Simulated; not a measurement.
A relaxation of cell and atoms of an 8-atom cell of Li2O2 (P1) from a materials database with the program, at the level PBEsol. It starts from a supercell of the PBEsol minimum, slightly strained and with each coordinate displaced at random by about 0.06 Å.

```yaml
crystal:
  lattice:
    - [3.1166971549, 0.0207000646, -0.0208842082]
    - [-1.5404217956, 2.6866881357, 0.0044850921]
    - [-0.0505915187, -0.016663167, 7.500334285]
  atoms:
    - { symbol: Li, position: [-0.010478201, 0.0238846336, 0.0044626865] }
    - { symbol: Li, position: [-0.0404039064, -0.043136366, 0.4977429826] }
    - { symbol: Li, position: [0.3544657491, 0.7000565344, 0.2612914486] }
    - { symbol: Li, position: [0.6586390957, 0.3522225337, 0.7562921326] }
    - { symbol: O, position: [0.3457127318, 0.661335794, 0.6589493975] }
    - { symbol: O, position: [0.6556707313, 0.3252178508, 0.1413755334] }
    - { symbol: O, position: [0.6564035886, 0.3105575848, 0.3543767383] }
    - { symbol: O, position: [0.3504253685, 0.6709559497, 0.8483777208] }
kpoints:
  mp_grid: { grid: [6, 6, 2] }
hamiltonian:
  xc: pbesol
scf:
  occupations: { method: fermi_dirac, width: 0.05 }
relax:
  f_tol: 0.01
  cell: {}
  max_steps: 120
```

The trajectory has 8 recorded frames, each with positions in Å and forces in eV/Å. The last, and any step after a large change of cell, is solved on a basis re-selected at its cell; pressure is positive in compression.

Step 1: energy 0.0 meV/atom from step 1, largest force component 2.683 eV/Å, pressure +3.69 GPa
```xyz
8
Lattice="3.1167 0.0207 -0.0209 -1.5404 2.6867 0.0045 -0.0506 -0.0167 7.5003" Properties=species:S:1:pos:R:3:forces:R:3 pbc="T T T"
Li   -0.0697    0.0639    0.0338    0.1620   -0.1004   -0.0119
Li   -0.0847   -0.1250    3.7339    0.1794    0.2098    0.3259
Li    0.0132    1.8838    1.9555   -0.1470   -0.9560   -0.5486
Li    1.4719    0.9473    5.6603    0.7348   -0.4351   -0.0435
O     0.0254    1.7730    4.9381   -0.4588    0.1118   -2.6827
O     1.5354    0.8850    1.0481   -0.0259    0.2847    1.2991
O     1.5495    0.8421    2.6456   -0.0102    0.6421   -0.7697
O     0.0157    1.7958    6.3588   -0.4343    0.2431    2.4313
```

Step 2: energy -21.0 meV/atom from step 1, largest force component 1.435 eV/Å, pressure +1.97 GPa
```xyz
8
Lattice="3.1163 0.0111 -0.0185 -1.5485 2.6877 0.0037 -0.0444 -0.0153 7.5530" Properties=species:S:1:pos:R:3:forces:R:3 pbc="T T T"
Li   -0.0639    0.0586    0.0481    0.1302   -0.0882   -0.1104
Li   -0.0731   -0.1029    3.7694    0.1508    0.1722    0.2646
Li    0.0069    1.8605    1.9551   -0.1263   -0.7210   -0.3603
Li    1.4769    0.9339    5.6880    0.5833   -0.3350   -0.0132
O     0.0142    1.7724    4.9457   -0.3748    0.0869   -1.4348
O     1.5363    0.8827    1.0895   -0.0110    0.2513    0.9165
O     1.5498    0.8464    2.6619   -0.0148    0.4590   -0.5960
O     0.0061    1.7936    6.4068   -0.3376    0.1748    1.3335
```

**Question.** How does the relaxation go on, and where does it end?

**Answer.**
Step 3: energy -41.2 meV/atom from step 1, largest force component 0.024 eV/Å, pressure -0.58 GPa
```xyz
8
Lattice="3.1356 0.0072 0.0010 -1.5615 2.7084 -0.0003 0.0022 0.0005 7.5522" Properties=species:S:1:pos:R:3:forces:R:3 pbc="T T T"
Li   -0.0123    0.0058    0.0238    0.0038   -0.0053   -0.0029
Li   -0.0136   -0.0046    3.7997    0.0058    0.0042   -0.0018
Li   -0.0036    1.8083    1.9137    0.0037   -0.0066   -0.0151
Li    1.5557    0.9101    5.6882    0.0065   -0.0071   -0.0061
O    -0.0116    1.8065    4.9219   -0.0016    0.0042   -0.0029
O     1.5659    0.9109    1.1469   -0.0087   -0.0038   -0.0100
O     1.5652    0.9035    2.6689   -0.0067    0.0144    0.0245
O    -0.0104    1.8108    6.4445   -0.0031    0.0000    0.0143
```

Step 4: energy -41.8 meV/atom from step 1, largest force component 0.037 eV/Å, pressure +0.34 GPa
```xyz
8
Lattice="3.1119 0.0032 -0.0011 -1.5532 2.6932 0.0001 -0.0024 -0.0011 7.5848" Properties=species:S:1:pos:R:3:forces:R:3 pbc="T T T"
Li   -0.0111    0.0029    0.0230   -0.0001   -0.0021   -0.0006
Li   -0.0138   -0.0014    3.8172    0.0007   -0.0017   -0.0132
Li   -0.0084    1.7953    1.9184    0.0087    0.0116    0.0000
Li    1.5413    0.8989    5.7112   -0.0081    0.0000   -0.0038
O    -0.0171    1.7941    4.9458    0.0087    0.0041    0.0371
O     1.5500    0.9029    1.1546   -0.0100   -0.0124   -0.0295
O     1.5492    0.8986    2.6762   -0.0068    0.0019    0.0375
O    -0.0160    1.7967    6.4709    0.0070   -0.0014   -0.0275
```

Step 5: energy -41.8 meV/atom from step 1, largest force component 0.003 eV/Å, pressure +0.01 GPa
```xyz
8
Lattice="3.1197 0.0025 -0.0027 -1.5577 2.7002 0.0006 -0.0064 -0.0021 7.5709" Properties=species:S:1:pos:R:3:forces:R:3 pbc="T T T"
Li   -0.0116    0.0004    0.0220   -0.0004   -0.0001   -0.0008
Li   -0.0150   -0.0007    3.8075   -0.0002    0.0001   -0.0008
Li   -0.0118    1.8009    1.9142    0.0001    0.0002   -0.0009
Li    1.5439    0.9004    5.6986   -0.0005    0.0003   -0.0011
O    -0.0163    1.7995    4.9373    0.0003    0.0001    0.0033
O     1.5480    0.9017    1.1508    0.0000   -0.0001    0.0028
O     1.5482    0.9018    2.6741    0.0004   -0.0003   -0.0016
O    -0.0159    1.7998    6.4606    0.0004   -0.0002   -0.0009
```

Step 6: energy -42.3 meV/atom from step 1, largest force component 0.002 eV/Å, pressure +0.13 GPa
```xyz
8
Lattice="3.1197 0.0025 -0.0027 -1.5577 2.7002 0.0006 -0.0064 -0.0021 7.5709" Properties=species:S:1:pos:R:3:forces:R:3 pbc="T T T"
Li   -0.0116    0.0004    0.0220   -0.0004   -0.0001   -0.0008
Li   -0.0150   -0.0007    3.8075   -0.0002    0.0001   -0.0008
Li   -0.0118    1.8009    1.9142    0.0001    0.0002   -0.0009
Li    1.5439    0.9004    5.6986   -0.0005    0.0002   -0.0011
O    -0.0163    1.7995    4.9373    0.0008    0.0003    0.0019
O     1.5480    0.9017    1.1508    0.0005    0.0001    0.0015
O     1.5482    0.9018    2.6741   -0.0001   -0.0004   -0.0003
O    -0.0159    1.7998    6.4606   -0.0002   -0.0004    0.0004
```

Step 7: energy -42.3 meV/atom from step 1, largest force component 0.001 eV/Å, pressure +0.01 GPa
```xyz
8
Lattice="3.1228 0.0004 -0.0005 -1.5611 2.7042 0.0001 -0.0012 -0.0004 7.5651" Properties=species:S:1:pos:R:3:forces:R:3 pbc="T T T"
Li   -0.0117    0.0003    0.0216   -0.0001    0.0000    0.0000
Li   -0.0123    0.0002    3.8042    0.0000    0.0000    0.0000
Li   -0.0115    1.8032    1.9128    0.0000   -0.0001    0.0000
Li    1.5486    0.9017    5.6952    0.0001   -0.0001    0.0000
O    -0.0130    1.8029    4.9338    0.0007    0.0001   -0.0002
O     1.5498    0.9019    1.1510    0.0000    0.0002    0.0003
O     1.5500    0.9020    2.6742   -0.0006   -0.0001    0.0001
O    -0.0128    1.8030    6.4570    0.0000    0.0000   -0.0001
```

Step 8: energy -42.3 meV/atom from step 1, largest force component 0.001 eV/Å, pressure +0.02 GPa
```xyz
8
Lattice="3.1228 0.0004 -0.0005 -1.5611 2.7042 0.0001 -0.0012 -0.0004 7.5651" Properties=species:S:1:pos:R:3:forces:R:3 pbc="T T T"
Li   -0.0117    0.0003    0.0216   -0.0001    0.0000    0.0000
Li   -0.0123    0.0002    3.8042    0.0000    0.0000    0.0000
Li   -0.0115    1.8032    1.9128    0.0000   -0.0001    0.0000
Li    1.5486    0.9017    5.6952    0.0001   -0.0001    0.0000
O    -0.0130    1.8029    4.9338    0.0007    0.0002    0.0000
O     1.5498    0.9019    1.1510    0.0000    0.0002    0.0004
O     1.5500    0.9020    2.6742   -0.0007   -0.0001   -0.0001
O    -0.0128    1.8030    6.4570   -0.0001    0.0000   -0.0003
```

In 6 steps the volume changed by +1.3 %; between the first SCF and the last, each on a basis chosen for its cell, the energy fell by 42.3 meV an atom. Final cell: space group P6_3/mmc (No. 194), hexagonal; conventional cell a = 3.123 Å, c = 7.565 Å, 7.99 Å³ an atom. Li is surrounded by 6 O at 2.13 Å; Li is surrounded by 6 O at 1.96 Å; O is surrounded by 1 O at 1.52 Å and 6 Li at 1.96–2.13 Å.

Command: `dft run input.yaml --threads 4 --pin off --max-ram 4608MiB --backend cpu --events-out ev --progress --plain --runs-dir out`. It took 10 s on 4 threads of Intel(R) Xeon(R) Platinum 8259CL CPU @ 2.50GHz (Skylake/Cascade Lake), with other jobs on the host; peak host memory 0.42 GiB.

No spin polarisation and no zero-point or thermal motion.
